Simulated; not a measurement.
# K₂CaC₂O₆: gradients before and after relaxing the atoms

Start: an entry of the Crystallography Open Database (COD), taken as it stands.

```cif
data_K2CaC2O6
_symmetry_space_group_name_H-M 'R-3m:H'
_symmetry_Int_Tables_number 166
_cell_length_a 5.3822
_cell_length_b 5.3822
_cell_length_c 18.1560
_cell_angle_alpha 90.000
_cell_angle_beta 90.000
_cell_angle_gamma 120.000
loop_
_atom_site_label
_atom_site_type_symbol
_atom_site_symmetry_multiplicity
_atom_site_Wyckoff_symbol
_atom_site_fract_x
_atom_site_fract_y
_atom_site_fract_z
K K 6 c 0.0000 0.0000 0.2093
Ca Ca 3 a 0.0000 0.0000 0.0000
C C 6 c 0.0000 0.0000 0.5883
O O 18 h 0.1378 0.8622 0.5875
```

One atom of each set is listed; the run and its k-mesh use a cell of 11 atoms with edges of 6.80, 6.80, 6.80 Å.

All values are calculated (DFT, PBE, plane waves and PAW, scalar-relativistic, 420 eV cutoff, Γ-centred 5×5×5 k-points, Fermi–Dirac smearing 0.02 eV), not measured.

The largest force at the start is 0.78 eV/Å. Relaxing the ions at fixed cell moves them by 0.012 Å at most (atom 6, O) and 0.009 Å rms.

| site | moved (Å) | first shell before | first shell after | V_zz before (10²¹ V/m²) | η before |
| --- | --- | --- | --- | --- | --- |
| K | 0.002 | 9 O at 2.82–2.98 Å | 9 O at 2.82–2.98 Å | 2.20 | 0.00 |
| Ca | 0.000 | 6 O at 2.32 Å | 6 O at 2.32 Å | -0.039 | 0.00 |
| C | 0.008 | 3 O at 1.28 Å | 3 O at 1.30 Å | 2.64 | 0.00 |
| O | 0.012 | 1 C at 1.28 Å | 1 C at 1.30 Å | -11.80 | 0.99 |

(1) How do the gradients change?

Answers

(1) 

```
site  V_zz after  η after  change of V_zz
   K        2.20     0.00            0.00
  Ca       -0.15     0.00           -0.12
   C        2.60     0.00           -0.04
   O       12.03     0.98               –
```

The largest change of V_zz along a kept axis is on Ca, from -0.039 to -0.15. The whole tensor moves most on O, by 0.32 along its most changed direction. In per cent, |V_zz| changes by 0 on K, -2 on C (all sites that start above 0.5, bar those whose gradient vanishes or changes sign or whose main axis turns by over 40°). On O the largest principal value lies along another axis in the second run, so the two V_zz can't be compared directly.

Before: At this cell the principal stresses reach 5 GPa in size with PBE, which can matter for small gradients.

Timing: of two timed runs behind this (inputs of 11 atoms), the shorter needed 13 s of wall time and the longer 36 s, on one thread of Arm Neoverse V1. Launch command: `dft run input.yaml --threads 1 --pin off --max-ram 2560MiB --backend cpu --events-out ev --progress --plain --runs-dir out`. The hosts were shared, so the times are rough. The program was a development build.
